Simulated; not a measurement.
## La2NiO4

The computed numbers are results of PBE+U (U_eff = 6 eV on Ni 3d), scalar-relativistic (collinear spin) in a plane-wave PAW code at 420 eV, Γ-centred 10×10×10 mesh, 0.05 eV Gaussian smearing. The datasets are the program's generated set soft_2.

```
CELL_PARAMETERS angstrom
-1.97102 1.97102 6.26371
1.97102 -1.97102 6.26371
1.97102 1.97102 -6.26371
ATOMIC_POSITIONS crystal
La 0.36341 0.36341 0.00000
La 0.63659 0.63659 0.00000
Ni 0.00000 0.00000 0.00000
O 0.50000 0.00000 0.50000
O 0.00000 0.50000 0.50000
O 0.17971 0.17971 0.00000
O 0.82029 0.82029 0.00000
```

The chain of runs began from a cell as deposited in COD, expanded in volume.

Magnetic state: ferromagnetic, site spin moments Ni 1.67; O 0.07 μB.

The pressure at this geometry is 0.0 GPa.

**Question.** Which orbitals make up the states within about 0.6 eV of each band edge?

**Answer.** Valence edge: O 2p 77 %, Ni 3d 21 %. Conduction edge: La 5d 69 %, La 4f 26 %. Shares are among the projected shells; the gap is 0.52 eV.

Density of states (tetrahedra, averaged over 0.3 eV; states/eV per cell of 7 atoms; energy in eV from the Fermi level; projections on Löwdin-orthogonalised atomic orbitals, summed over sites):

```csv
E,total,O 2p,Ni 3d up,Ni 3d down,La 5d down,La 5d up,La 4f up,La 4f down
-7.60,1.4,0.3,1.0,0.0,0.0,0.0,0.0,0.0
-7.30,2.6,0.7,1.6,0.0,0.0,0.1,0.0,0.0
-7.00,4.8,1.1,3.2,0.0,0.0,0.2,0.0,0.0
-6.70,6.1,1.4,3.6,0.6,0.1,0.1,0.0,0.0
-6.40,4.7,1.6,1.0,1.5,0.2,0.1,0.0,0.0
-6.10,4.3,1.7,0.1,2.0,0.2,0.1,0.0,0.0
-5.80,4.2,1.6,0.1,2.0,0.2,0.1,0.0,0.0
-5.50,1.5,0.7,0.0,0.6,0.0,0.1,0.0,0.0
-5.20,2.0,1.3,0.1,0.3,0.1,0.1,0.0,0.0
-4.90,3.7,2.6,0.2,0.3,0.2,0.2,0.0,0.0
-4.60,4.6,3.1,0.2,0.4,0.3,0.4,0.0,0.0
-4.30,7.8,5.4,0.2,0.2,0.7,0.7,0.0,0.0
-4.00,10.8,7.7,0.4,0.5,0.7,0.8,0.1,0.1
-3.70,9.1,6.6,0.4,0.6,0.5,0.4,0.1,0.1
-3.40,9.1,7.0,0.4,0.4,0.3,0.3,0.2,0.1
-3.10,10.1,8.2,0.3,0.5,0.2,0.2,0.2,0.2
-2.80,8.3,6.7,0.2,0.6,0.2,0.1,0.1,0.1
-2.50,4.1,3.3,0.1,0.3,0.1,0.1,0.0,0.0
-2.20,1.4,1.1,0.1,0.0,0.0,0.0,0.0,0.0
-1.90,1.0,0.8,0.1,0.0,0.0,0.0,0.0,0.0
-1.60,0.5,0.4,0.1,0.0,0.0,0.0,0.0,0.0
-1.30,0.3,0.2,0.1,0.0,0.0,0.0,0.0,0.0
-1.00,0.2,0.2,0.0,0.0,0.0,0.0,0.0,0.0
-0.70,0.2,0.1,0.0,0.0,0.0,0.0,0.0,0.0
-0.40,0.1,0.1,0.0,0.0,0.0,0.0,0.0,0.0
-0.10,0.0,0.0,0.0,0.0,0.0,0.0,0.0,0.0
0.20,0.0,0.0,0.0,0.0,0.0,0.0,0.0,0.0
0.50,0.2,0.0,0.0,0.0,0.1,0.1,0.0,0.0
0.80,0.4,0.0,0.0,0.0,0.1,0.1,0.1,0.1
1.10,0.7,0.0,0.0,0.0,0.2,0.2,0.2,0.2
1.40,1.5,0.1,0.0,0.1,0.3,0.2,0.4,0.4
1.70,8.7,0.2,0.0,1.7,0.7,0.6,2.6,2.7
```

Crossing the gap moves an electron from the anion's filled p shell to the metal's empty orbitals, as in polar semiconductors.

With a Hubbard U or exact exchange the result depends on the state in which the open shell ends, and a lower one can't be excluded. Scalar-relativistic only: spin–orbit splittings of the heavy atoms' levels are missing. Site moments are of spin, integrated over atomic spheres. No antiparallel order was tried.

Cost: of two timed runs behind this (inputs of 7 atoms), the shorter needed 35 s of wall time and the longer 2.7 min, on 4 threads of AMD EPYC (Zen 3). Among them: PBE+U single point, 35 s. Launch command: `dft run input.yaml --threads 4 --pin off --max-ram 8192MiB --backend cpu --events-out ev --progress --plain --runs-dir out`. The hosts were shared, so the times are rough. The program was a development build.
